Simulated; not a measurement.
Crystal: TiOs.

```
Os Ti
1.0
     3.08000    0.00000    0.00000
     0.00000    3.08000    0.00000
     0.00000    0.00000    3.08000
Os Ti
1 1
Cartesian
  0.0000 0.0000 0.0000
  1.5400 1.5400 1.5400
```

```yaml
Program: an electronic-structure code
Task: relaxation of cell and atoms
Functional: PBEsol
Potentials_or_basis: built-in PAW
Cutoff: "420 eV (not typed: the program's choice for these potentials)"
k_mesh: 9 × 9 × 9
Occupations: fermi-dirac, width 0.05 eV
Spin: no spin polarisation
```

At the start: volume 14.61 Å³/atom.

Q: Where does the relaxation end?

A: It ends after 4 steps and the volume is 14.36 Å³/atom (-1.7 %); space group Pm-3m (No. 221, to 0.05 Å).

The path:
| step | energy change (eV) | largest force (eV/Å) | volume (Å³) |
| --- | --- | --- | --- |
| 1 | 0.0000 | 0.0000 | 29.22 |
| 2 | -0.0073 | 0.0000 | 28.73 |
| 3 | -0.0073 | 0.0000 | 28.71 |
| 4 | -0.0071 | 0.0000 | 28.71 |

Final structure:
```cif
data_structure
_symmetry_space_group_name_H-M 'P 1'
_symmetry_Int_Tables_number 1
_cell_length_a 3.0621
_cell_length_b 3.0621
_cell_length_c 3.0621
_cell_angle_alpha 90.000
_cell_angle_beta 90.000
_cell_angle_gamma 90.000
_cell_volume 28.71
loop_
_atom_site_label
_atom_site_type_symbol
_atom_site_fract_x
_atom_site_fract_y
_atom_site_fract_z
_atom_site_occupancy
Os1 Os 0.00000 0.00000 0.00000 1
Ti1 Ti 0.50000 0.50000 0.50000 1
```

Caveat: the plane-wave basis is chosen anew once the cell has moved, so the energies of steps on either side of that aren't comparable; the PAW data sets come from PBE, with cores solved anew for the run's functional, which leaves a small shift of forces and pressure.

Run time: the PBEsol cell relaxation behind this (2 atoms in its input) took 4.4 s of wall time on 2 threads of Arm Neoverse V1, with a peak memory of 0.31 GiB. Command: `dft run input.yaml --threads 2 --pin off --max-ram 5632MiB --backend cpu --events-out ev --progress --plain --runs-dir out`. The host was shared, and the program was a development build.
